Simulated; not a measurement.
input.yaml

```yaml
crystal:
  lattice:
    - [5.0207125916, -1.7732897641, 0.0156180286]
    - [5.0207125916, 1.7732897641, 0.0156180286]
    - [-4.127158131, 0.0, 6.9910649731]
  atoms:
    - { symbol: Ta, position: [0.8491229512, 0.8491229512, 0.8118234143] }
    - { symbol: Ta, position: [0.1508770488, 0.1508770488, 0.1881765857] }
    - { symbol: Sb, position: [0.1472618316, 0.1472618316, 0.5340199351] }
    - { symbol: Sb, position: [0.8527381684, 0.8527381684, 0.4659800649] }
    - { symbol: Sb, position: [0.4052296992, 0.4052296992, 0.1156572124] }
    - { symbol: Sb, position: [0.5947703008, 0.5947703008, 0.8843427876] }
basis:
  ecutwfc: 420
kpoints:
  mp_grid: { grid: [10, 10, 6] }
hamiltonian:
  xc: pbesol
scf:
  occupations: { method: gaussian, width: 0.1 }
output:
  forces: true
  stress: true
  eigenvalues: true
relax:
  adjacent_minimum: "off"
  f_tol: 0.01
  max_steps: 30
  cell: { stress_tol: 0.1, fix: [volume] }
```

Run as
```bash
dft run input.yaml --threads 2 --pin off --max-ram 5120MiB --backend cpu --events-out ev --progress --plain --runs-dir out
```

The calculation used DFT PBEsol, scalar-relativistic, plane waves, PAW.

Abridged output:

```
Pseudopotentials: kind: paw
Pseudopotential: Ta, paw, valence charge 13, recommended cutoff 420 eV (normal)
Pseudopotential: Sb, paw, valence charge 15, recommended cutoff 420 eV (normal)
Functional definition: PBEsol
Crystal: 6 atoms, lattice volume = 124.714 Å³
Basis set: ecut = 420 eV, 2433 PW (Γ), exchange–correlation on 72×72×120 points (8 copies of the dense FFT grid, shifted against one another)
Bands: 52, of which v1, the nominal top of the filled ones, is band 43 counted from 1 (42 counted from 0)
Symmetry: 4 space group operations
Space group: C2/m (ITA 12), of the structure as read, at distance tolerance 5.0e-5 Å
k-points: 172 of 600
Initial density: superposition of atomic densities (neutral atoms: chi_scale 0, normalization atom), corrected by the library's trained network
Initial wavefunctions: pseudopotential atomic-orbital guess
Functional: x = pbesol(κ = 0.804, μ = 0.12345679), c = pbesol(β = 0.046)
SCF iter   1: F=—  HF=-45246.363718 eV  |F-HF|=—  |Δ(HF+E_count)|=         —  Δρ=5.26e-3  dr2=2.25e-2  ethr=1.77e-3  ⟨swp⟩=7.0  Hψ=38708  notcnv=0
SCF iter   2: F=—  HF=-45246.361083 eV  |F-HF|=—  |Δ(HF+E_count)|=   2.64e-3  Δρ=2.88e-3  dr2=7.82e-3  ethr=2.62e-5  ⟨swp⟩=2.5  Hψ=17548  notcnv=0
SCF iter   3: F=—  HF=-45246.360381 eV  |F-HF|=—  |Δ(HF+E_count)|=   7.02e-4  Δρ=3.82e-4  dr2=3.27e-4  ethr=9.09e-6  ⟨swp⟩=2.5  Hψ=13078  notcnv=0
SCF iter   4: F=—  HF=-45246.360324 eV  |F-HF|=—  |Δ(HF+E_count)|=   5.66e-5  Δρ=9.95e-5  dr2=2.58e-5  ethr=3.81e-7  ⟨swp⟩=2.0  Hψ=10908  notcnv=0
SCF iter   5: F=—  HF=-45246.360395 eV  |F-HF|=—  |Δ(HF+E_count)|=   7.08e-5  Δρ=2.47e-5  dr2=1.96e-6  ethr=3.00e-8  ⟨swp⟩=2.0  Hψ=10788  notcnv=0
SCF iter   6: F=—  HF=-45246.360394 eV  |F-HF|=—  |Δ(HF+E_count)|=   3.29e-7  Δρ=8.97e-6  dr2=2.23e-7  ethr=2.27e-9  ⟨swp⟩=2.5  Hψ=13473  notcnv=0
SCF iter   7: F=-45246.360394 eV  HF=-45246.360394 eV  |F-HF|=1.12e-8  |Δ(HF+E_count)|=   5.44e-8  Δρ=2.58e-6  dr2=1.92e-8  ethr=1.16e-10  ⟨swp⟩=9.7  Hψ=35422  notcnv=0
SCF 1 converged in 7 iterations: F = -45246.360394 eV  dr2 = 1.92e-8
relax step   1: F+E_penalty+E_count = -45246.36039438 eV  Δ(F+E_penalty+E_count) = +0.000e0 eV  max|allowed force component| = 1.407e-1 eV/Å  Δτ_max = 0.0000 Å  P = +8.350 GPa  Ω = 124.714 Å³  fix = [volume]  reactions: volume +8.350 GPa (7 SCF iters, dr2 threshold 1.00e-7 eV, accepted)
Basis set: ecut = 420 eV, 2439 PW (Γ), exchange–correlation on 72×72×120 points (8 copies of the dense FFT grid, shifted against one another)
Initial density: handed on by an earlier stage of this run
Initial wavefunctions: those handed on with the density
SCF iter   1: F=—  HF=-45246.317140 eV  |F-HF|=—  |Δ(HF+E_count)|=         —  Δρ=3.12e-3  dr2=1.35e-2  ethr=1.50e-5  ⟨swp⟩=2.0  Hψ=45206  notcnv=0
SCF iter   2: F=—  HF=-45246.315072 eV  |F-HF|=—  |Δ(HF+E_count)|=   2.07e-3  Δρ=1.90e-3  dr2=5.68e-3  ethr=1.50e-5  ⟨swp⟩=1.0  Hψ=8944  notcnv=0
SCF iter   3: F=—  HF=-45246.313590 eV  |F-HF|=—  |Δ(HF+E_count)|=   1.48e-3  Δρ=2.21e-4  dr2=2.02e-4  ethr=6.60e-6  ⟨swp⟩=2.0  Hψ=11308  notcnv=0
SCF iter   4: F=—  HF=-45246.313635 eV  |F-HF|=—  |Δ(HF+E_count)|=   4.42e-5  Δρ=7.37e-5  dr2=1.91e-5  ethr=2.35e-7  ⟨swp⟩=2.0  Hψ=11019  notcnv=0
SCF iter   5: F=—  HF=-45246.313630 eV  |F-HF|=—  |Δ(HF+E_count)|=   4.36e-6  Δρ=2.28e-5  dr2=2.04e-6  ethr=2.22e-8  ⟨swp⟩=2.3  Hψ=15221  notcnv=0
SCF iter   6: F=-45246.313630 eV  HF=-45246.313630 eV  |F-HF|=4.31e-8  |Δ(HF+E_count)|=   3.01e-7  Δρ=7.70e-6  dr2=9.89e-8  ethr=6.98e-10  ⟨swp⟩=7.4  Hψ=34700  notcnv=0
SCF 2 converged in 6 iterations: F = -45246.313630 eV  dr2 = 9.89e-8
relax step   2: F+E_penalty+E_count = -45246.31362985 eV  Δ(F+E_penalty+E_count) = +4.676e-2 eV  max|allowed force component| = 5.311e-1 eV/Å  Δτ_max = 0.0719 Å  P = +6.789 GPa  Ω = 124.714 Å³  fix = [volume]  (6 SCF iters, dr2 threshold 6.00e-7 eV, rejected (line search))
Basis set: ecut = 420 eV, 2435 PW (Γ), exchange–correlation on 72×72×120 points (8 copies of the dense FFT grid, shifted against one another)
SCF iter   1: F=—  HF=-45246.367291 eV  |F-HF|=—  |Δ(HF+E_count)|=         —  Δρ=2.41e-3  dr2=8.49e-3  ethr=1.02e-5  ⟨swp⟩=2.5  Hψ=46089  notcnv=0
SCF iter   2: F=—  HF=-45246.365992 eV  |F-HF|=—  |Δ(HF+E_count)|=   1.30e-3  Δρ=1.47e-3  dr2=3.65e-3  ethr=9.87e-6  ⟨swp⟩=1.0  Hψ=8944  notcnv=0
SCF iter   3: F=—  HF=-45246.365067 eV  |F-HF|=—  |Δ(HF+E_count)|=   9.25e-4  Δρ=1.75e-4  dr2=1.25e-4  ethr=4.24e-6  ⟨swp⟩=2.0  Hψ=11316  notcnv=0
SCF iter   4: F=—  HF=-45246.365051 eV  |F-HF|=—  |Δ(HF+E_count)|=   1.58e-5  Δρ=5.30e-5  dr2=1.36e-5  ethr=1.45e-7  ⟨swp⟩=2.0  Hψ=10856  notcnv=0
SCF iter   5: F=—  HF=-45246.365050 eV  |F-HF|=—  |Δ(HF+E_count)|=   8.80e-7  Δρ=1.59e-5  dr2=7.96e-7  ethr=1.58e-8  ⟨swp⟩=2.2  Hψ=11593  notcnv=0
SCF iter   6: F=—  HF=-45246.365125 eV  |F-HF|=—  |Δ(HF+E_count)|=   7.50e-5  Δρ=5.26e-6  dr2=5.24e-8  ethr=9.25e-10  ⟨swp⟩=2.2  Hψ=11992  notcnv=0
SCF iter   7: F=—  HF=-45246.365125 eV  |F-HF|=—  |Δ(HF+E_count)|=   5.99e-9  Δρ=1.67e-6  dr2=4.57e-9  ethr=6.09e-11  ⟨swp⟩=2.0  Hψ=12601  notcnv=0
SCF iter   8: F=—  HF=-45246.365125 eV  |F-HF|=—  |Δ(HF+E_count)|=  8.95e-10  Δρ=4.91e-7  dr2=4.76e-10  ethr=5.31e-12  ⟨swp⟩=2.0  Hψ=14947  notcnv=0
SCF iter   9: F=-45246.365125 eV  HF=-45246.365125 eV  |F-HF|=2.18e-11  |Δ(HF+E_count)|=  1.46e-10  Δρ=1.32e-7  dr2=3.10e-11  ethr=1.00e-12  ⟨swp⟩=4.9  Hψ=27465  notcnv=0
SCF 3 converged in 9 iterations: F = -45246.365125 eV  dr2 = 3.10e-11
relax step   3: F+E_penalty+E_count = -45246.36512536 eV  Δ(F+E_penalty+E_count) = -4.731e-3 eV  max|allowed force component| = 6.921e-3 eV/Å  Δτ_max = 0.0162 Å  P = +7.946 GPa  Ω = 124.714 Å³  energy of the carried Pulay correction = +2.991e-17 eV  fix = [volume]  reactions: volume +7.946 GPa (9 SCF iters, accepted)
Initial wavefunctions: pseudopotential atomic-orbital guess (no wavefunctions were taken with the density)
SCF iter   1: F=—  HF=-45246.365055 eV  |F-HF|=—  |Δ(HF+E_count)|=         —  Δρ=3.84e-5  dr2=4.21e-8  ethr=3.40e-8  ⟨swp⟩=3.8  Hψ=62997  notcnv=0
SCF iter   2: F=—  HF=-45246.365131 eV  |F-HF|=—  |Δ(HF+E_count)|=   7.59e-5  Δρ=1.95e-5  dr2=1.10e-8  ethr=4.90e-11  ⟨swp⟩=2.2  Hψ=14650  notcnv=0
SCF iter   3: F=-45246.365131 eV  HF=-45246.365131 eV  |F-HF|=1.46e-11  |Δ(HF+E_count)|=   2.53e-7  Δρ=1.62e-7  dr2=1.46e-11  ethr=1.28e-11  ⟨swp⟩=1.0  Hψ=8944  notcnv=0
SCF iter   4: F=-45246.365131 eV  HF=-45246.365131 eV  |F-HF|=7.28e-12  |Δ(HF+E_count)|=  1.46e-11  Δρ=7.62e-8  dr2=3.98e-12  ethr=1.00e-12  ⟨swp⟩=1.0  Hψ=8947  notcnv=0
SCF iter   5: F=-45246.365131 eV  HF=-45246.365131 eV  |F-HF|=0.00e0  |Δ(HF+E_count)|=  7.28e-12  Δρ=1.72e-8  dr2=5.72e-13  ethr=1.00e-12  ⟨swp⟩=1.0  Hψ=8944  notcnv=0
SCF iter   6: F=-45246.365131 eV  HF=-45246.365131 eV  |F-HF|=1.46e-11  |Δ(HF+E_count)|=  1.46e-11  Δρ=5.80e-9  dr2=9.21e-14  ethr=1.00e-12  ⟨swp⟩=1.0  Hψ=8944  notcnv=0
SCF iter   7: F=-45246.365131 eV  HF=-45246.365131 eV  |F-HF|=7.28e-12  |Δ(HF+E_count)|=  2.18e-11  Δρ=1.37e-9  dr2=6.54e-15  ethr=1.00e-12  ⟨swp⟩=2.1  Hψ=20434  notcnv=0
SCF 4 converged in 7 iterations: F = -45246.365131 eV  dr2 = 6.54e-15
SCF converged after 7 iterations
Free energy (F): -45246.365131 eV
Harris-Foulkes:  -45246.365131 eV  (|F-HF|=7.28e-12)
Internal energy: -45246.360869 eV  (E = F + TS)
E sigma→0 (E₀):  -45246.363000 eV
Entropy (-TS):   -0.004262 eV (-0.710 meV/atom)
Fermi energy:    15.938502 eV
--- Per-component energies (eV) ---
  E_band       = -620.170745
  E_kinetic    = 1580.711170
  E_local      = -6475.117176  (includes V_loc(G=0)·N_el)
  E_nonlocal   = 1499.476975
  E_hartree    = 2901.204738
  E_xc         = -991.958734
  E_vxc        = -805.079208  (∫ρ·V_xc dr)
  E_paw        = -34552.971860  (= ΣΔE_a)
  E_vpaw       = -2222.572267  (= ΣTr[D̂ρ^β])
  E_aug_tail   = 0.000284  (compensation charges beyond the density's cutoff)
  E_ewald      = -9209.460988
  E_core_change = 1.754721  (= ΣΔE_core)
  E_smearing   = -0.004262  (= −TS)
--- Forces (eV/Å), atoms counted from 1 ---
  atom   1  Ta    -0.00003568     0.00000000     0.00417798
  atom   2  Ta     0.00003568     0.00000000    -0.00417798
  atom   3  Sb     0.00692135     0.00000000     0.00004507
  atom   4  Sb    -0.00692135     0.00000000    -0.00004507
  atom   5  Sb     0.00570660     0.00000000    -0.00223784
  atom   6  Sb    -0.00570660     0.00000000     0.00223784
--- Stress (GPa, compression-positive) ---
        7.961390       0.000000       0.038140
        0.000000       7.948671       0.000000
        0.038140       0.000000       7.926007
  P = ⅓ Tr σ = 7.9454 GPa (79.454 kbar)
--- Band table (eV; the first three rows and the last of 172) ---
  k-point 0: bands = ["-52.0191", "-52.0068", "-18.6816", "-18.6386", "-18.6076", "-18.5727", "-18.5443", "-18.4358", "-13.2734", "-13.1613", "-13.1453", "-13.1093", "-13.0754", "-13.0490", "-13.0286", "-13.0270", "-13.0187", "-12.9659", "-12.9187", "-12.9146", "-12.9014", "-12.8830", "-12.8698", "-12.8625", "-12.8586", "-12.8532", "-12.8456", "-12.8054", "2.4691", "4.8644", "6.3032", "8.1084", "9.6051", "10.4663", "11.3404", "12.7674", "13.7791", "14.1211", "14.1407", "14.1686", "14.7747", "15.1082", "15.3382", "16.6220", "17.5378", "18.2982", "18.3922", "18.9246", "19.2692", "19.6770", "19.9430", "20.3717"]
  k-point 1: bands = ["-52.0191", "-52.0068", "-18.6815", "-18.6383", "-18.6080", "-18.5725", "-18.5445", "-18.4358", "-13.2734", "-13.1613", "-13.1451", "-13.1091", "-13.0754", "-13.0490", "-13.0280", "-13.0270", "-13.0187", "-12.9657", "-12.9195", "-12.9149", "-12.9014", "-12.8830", "-12.8695", "-12.8629", "-12.8588", "-12.8531", "-12.8453", "-12.8054", "2.5554", "4.5417", "6.5318", "8.1422", "9.7042", "10.5496", "11.3043", "12.8879", "13.5132", "13.9698", "14.0656", "14.3600", "14.6507", "15.0685", "15.2827", "16.7490", "17.6183", "18.0814", "18.2707", "18.9322", "19.1525", "19.6170", "20.0515", "20.6023"]
  k-point 2: bands = ["-52.0191", "-52.0068", "-18.6813", "-18.6376", "-18.6089", "-18.5721", "-18.5450", "-18.4359", "-13.2733", "-13.1614", "-13.1448", "-13.1086", "-13.0754", "-13.0490", "-13.0271", "-13.0268", "-13.0186", "-12.9654", "-12.9210", "-12.9155", "-12.9014", "-12.8829", "-12.8691", "-12.8638", "-12.8591", "-12.8530", "-12.8449", "-12.8056", "2.7949", "3.9782", "6.8152", "8.2005", "10.0452", "10.7221", "11.2320", "12.6928", "13.2674", "13.9323", "13.9829", "14.3044", "14.6329", "14.9485", "15.3296", "16.6294", "17.7714", "17.8546", "18.1778", "18.9466", "19.0233", "19.5306", "20.2121", "20.4697"]
  k-point 171: bands = ["-52.0190", "-52.0068", "-18.6832", "-18.6426", "-18.6104", "-18.5713", "-18.5434", "-18.4364", "-13.3072", "-13.2483", "-13.1375", "-13.0777", "-13.0510", "-13.0385", "-13.0218", "-12.9945", "-12.9926", "-12.9766", "-12.9289", "-12.9236", "-12.8959", "-12.8764", "-12.8667", "-12.8662", "-12.8636", "-12.8488", "-12.8278", "-12.8191", "3.9456", "4.2283", "6.0007", "6.0051", "9.4017", "9.7889", "13.2416", "13.9619", "14.0390", "14.1751", "14.3068", "14.7185", "15.2285", "15.3180", "16.0931", "16.3352", "17.0192", "17.4509", "17.7573", "18.8671", "19.1961", "19.3343", "20.0675", "20.5246"]
--- Relaxed structure (3 steps of the walk, 2 accepted, 1 SCFs on fresh bases) ---
  F+E_penalty+E_count = -45246.36513104 eV   max|allowed force component| = 6.921e-3 eV/Å   (the final SCF, on the basis selected at the relaxed cell)
  cell:  # Å, volume = 124.7140 Å³
    - [5.03414441, -1.76653653, 0.02015623]
    - [5.03414441, 1.76653653, 0.02015623]
    - [-4.13189365, 0.0, 6.99537578]
  atoms:
    - { symbol: Ta, position: [0.84896878, 0.84896878, 0.81203170] }
    - { symbol: Ta, position: [0.15103121, 0.15103121, 0.18796829] }
    - { symbol: Sb, position: [0.14660022, 0.14660022, 0.53354298] }
    - { symbol: Sb, position: [0.85339977, 0.85339977, 0.46645701] }
    - { symbol: Sb, position: [0.40536194, 0.40536194, 0.11772494] }
    - { symbol: Sb, position: [0.59463805, 0.59463805, 0.88227505] }
```

The relaxation met its thresholds.

It took 35 s on 2 threads of AMD EPYC 9R45 96-Core Processor (Zen 5), on a shared host, peak memory 1.1 GiB.

Spin–orbit coupling is left out, which can shift energies with elements as heavy as these.